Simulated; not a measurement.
Mg2SnO4 (Fd-3m) from a database of computed structures was put through the program (plane waves). The input holds the cell as the database lists it.

Starting structure:
```
CELL_PARAMETERS angstrom
0.00000 4.33994 4.33994
4.33994 0.00000 4.33994
4.33994 4.33994 0.00000
ATOMIC_POSITIONS crystal
Mg 0.62500 0.62500 0.12500
Mg 0.62500 0.62500 0.62500
Mg 0.12500 0.62500 0.62500
Mg 0.62500 0.12500 0.62500
Sn 0.25000 0.25000 0.25000
Sn 0.00000 0.00000 0.00000
O 0.38274 0.85179 0.38274
O 0.85179 0.38274 0.38274
O 0.38274 0.38274 0.38274
O 0.86726 0.86726 0.39821
O 0.38274 0.38274 0.85179
O 0.86726 0.39821 0.86726
O 0.39821 0.86726 0.86726
O 0.86726 0.86726 0.86726
```

What the program printed (shortened):
```
Pseudopotential: Mg, paw, valence charge 10, recommended cutoff 420 eV
Pseudopotential: Sn, paw, valence charge 14, recommended cutoff 420 eV
Pseudopotential: O, paw, valence charge 6, recommended cutoff 420 eV
Crystal: 14 atoms, lattice volume = 163.486 Å³
Basis set: ecut = 420 eV, 3143 PW (Γ)
Bands: 72, of which v1, the nominal top of the filled ones, is band 58 counted from 1 (57 counted from 0)
Symmetry: 48 space group operations
Space group: Fd-3m (ITA 227)
k-points: 16 of 216
preconditioner: auto → Resta (q_TF=auto, 2.577 Å⁻¹)  ε∞=3.3  [insulator: Δε(μ)=1.931 eV  σ=0.020 eV  ℏωp=26.6 eV]
SCF 1 converged in 6 iterations: F = -24294.511317 eV  dr2 = 4.24e-9
relax step 1: F+E_penalty+E_count = -24294.51131686 eV  max|allowed force component| = 2.250e-2 eV/Å  Δτ_max = 0.0000 Å  P = -0.428 GPa  Ω = 163.486 Å³
SCF 2 converged in 6 iterations: F = -24294.513175 eV  dr2 = 6.37e-10
relax step 2: F+E_penalty+E_count = -24294.51317506 eV  max|allowed force component| = 6.770e-4 eV/Å  Δτ_max = 0.0012 Å  P = -0.101 GPa  Ω = 163.186 Å³
SCF 3 converged in 6 iterations: F = -24294.513612 eV  dr2 = 6.94e-12
relax step 3: F+E_penalty+E_count = -24294.51361180 eV  max|allowed force component| = 1.173e-3 eV/Å  Δτ_max = 0.0001 Å  P = -0.010 GPa  Ω = 163.085 Å³
SCF 4 converged in 8 iterations: F = -24294.512079 eV  dr2 = 1.16e-16
relax step 4: F+E_penalty+E_count = -24294.51207913 eV  max|allowed force component| = 1.227e-3 eV/Å  Δτ_max = 0.0000 Å  P = -0.025 GPa  Ω = 163.085 Å³  (SCF on a basis re-selected at this cell)
Free energy (F): -24294.512079 eV
Fermi energy:    8.097504 eV
--- Forces (eV/Å), atoms counted from 1 ---
  atom   1  Mg      0.00000      0.00000      0.00000
  atom   2  Mg      0.00000      0.00000      0.00000
  atom   3  Mg      0.00000      0.00000      0.00000
  atom   4  Mg      0.00000      0.00000      0.00000
  atom   5  Sn      0.00000      0.00000      0.00000
  atom   6  Sn      0.00000      0.00000      0.00000
  atom   7  O     -0.00123      0.00123    -0.00123
  atom   8  O       0.00123    -0.00123    -0.00123
  atom   9  O       0.00123      0.00123      0.00123
  atom  10  O       0.00123      0.00123    -0.00123
  atom  11  O     -0.00123    -0.00123      0.00123
  atom  12  O       0.00123    -0.00123      0.00123
  atom  13  O     -0.00123      0.00123      0.00123
  atom  14  O     -0.00123    -0.00123    -0.00123
--- Stress (GPa, compression-positive) ---
       -0.025325       0.000000       0.000000
        0.000000      -0.025325       0.000000
        0.000000       0.000000      -0.025325
  P = ⅓ Tr σ = -0.0253 GPa (-0.253 kbar)
--- Relaxed structure (3 steps of the walk, 3 accepted, 1 SCFs on fresh bases) ---
  F+E_penalty+E_count = -24294.51207913 eV   max|allowed force component| = 1.227e-3 eV/Å
  cell:  # Å, volume = 163.0848 Å³
    - [0.000000, 4.336385, 4.336385]
    - [4.336385, 0.000000, 4.336385]
    - [4.336385, 4.336385, 0.000000]
  atoms:
    - { symbol: Mg, position: [0.625000, 0.625000, 0.125000] }
    - { symbol: Mg, position: [0.625000, 0.625000, 0.625000] }
    - { symbol: Mg, position: [0.125000, 0.625000, 0.625000] }
    - { symbol: Mg, position: [0.625000, 0.125000, 0.625000] }
    - { symbol: Sn, position: [0.250000, 0.250000, 0.250000] }
    - { symbol: Sn, position: [0.000000, 0.000000, 0.000000] }
    - { symbol: O, position: [0.382665, 0.852006, 0.382665] }
    - { symbol: O, position: [0.852006, 0.382665, 0.382665] }
    - { symbol: O, position: [0.382665, 0.382665, 0.382665] }
    - { symbol: O, position: [0.867335, 0.867335, 0.397994] }
    - { symbol: O, position: [0.382665, 0.382665, 0.852006] }
    - { symbol: O, position: [0.867335, 0.397994, 0.867335] }
    - { symbol: O, position: [0.397994, 0.867335, 0.867335] }
    - { symbol: O, position: [0.867335, 0.867335, 0.867335] }
```

Question: Reconstruct the input.

Answer:
```yaml
crystal:
  # lattice and atoms as above
kpoints:
  mp_grid: { grid: [6, 6, 6] }
hamiltonian:
  xc: pbe
scf:
  occupations: { method: fermi_dirac, width: 0.02 }
relax:
  f_tol: 0.005
  cell: {}
```
The relax steps with a changing cell volume need the relax block with cell. The lines shown narrow the functional down without fixing it; this is the one that was run. This is the file that was run; thresholds and some counts can't be read off the log exactly.

It took 8.7 s on 1 × NVIDIA H100 80GB HBM3 with 2 threads of AMD EPYC 7R13 Processor (Zen 3), with other jobs on the host, load about 3.5 per core; peak host memory 1.3 GiB.

(Simulation; spin polarisation is off.)
